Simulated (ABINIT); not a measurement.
The system is YC2.

```
CELL_PARAMETERS angstrom
-1.83855 1.83855 3.09410
1.83855 -1.83855 3.09410
1.83855 1.83855 -3.09410
ATOMIC_POSITIONS crystal
Y 0.00000 0.00000 0.00000
C 0.60490 0.60490 0.00000
C 0.39510 0.39510 0.00000
```

```yaml
Program: ABINIT 10.8.3 (patched build)
Task: relaxation of cell and atoms
Functional: LDA
Potentials_or_basis: JTH PAW LDA v2.0
Cutoff: 517 eV
k_mesh: 8 × 8 × 8
Occupations: fermi-dirac, width 0.05 eV
Spin: no spin polarisation
```

At the start: pressure -7.1 GPa; volume 13.95 Å³/atom.

Q: How do energy, volume and symmetry change on relaxing?

A: Over 8 steps the energy falls by 18.1 meV/atom and the volume is 13.13 Å³/atom (-5.9 %); space group I4/mmm (No. 139, to 0.05 Å).

Step by step:
```csv
step,energy change (eV),largest force (eV/Å),pressure (GPa),volume (Å³)
1,0.0000,0.2165,-7.05,41.84
2,-0.0283,0.6014,-3.42,40.94
3,-0.0525,0.1385,0.04,39.55
4,-0.0538,0.0497,0.09,39.40
5,-0.0542,0.0732,0.02,39.37
6,-0.0543,0.0264,-0.01,39.38
7,-0.0543,0.0033,0.00,39.38
8,-0.0543,0.0000,0.00,39.38
```

Final structure:
```
Y C
1.0
    -1.79527    1.79527    3.05492
     1.79527   -1.79527    3.05492
     1.79527    1.79527   -3.05492
Y C
1 2
Direct
  0.00000 0.00000 0.00000
  0.60571 0.60571 0.00000
  0.39429 0.39429 0.00000
```

Caveat: the atomic spheres overlap.

The LDA cell relaxation behind this (3 atoms in its input) took 2.2 min of wall time on 4 MPI ranks of Intel Xeon Platinum 8488C (Sapphire Rapids). Command: `mpirun --bind-to none -np 4 abinit run.abi > log 2>&1`. The host was shared, so the time is rough.
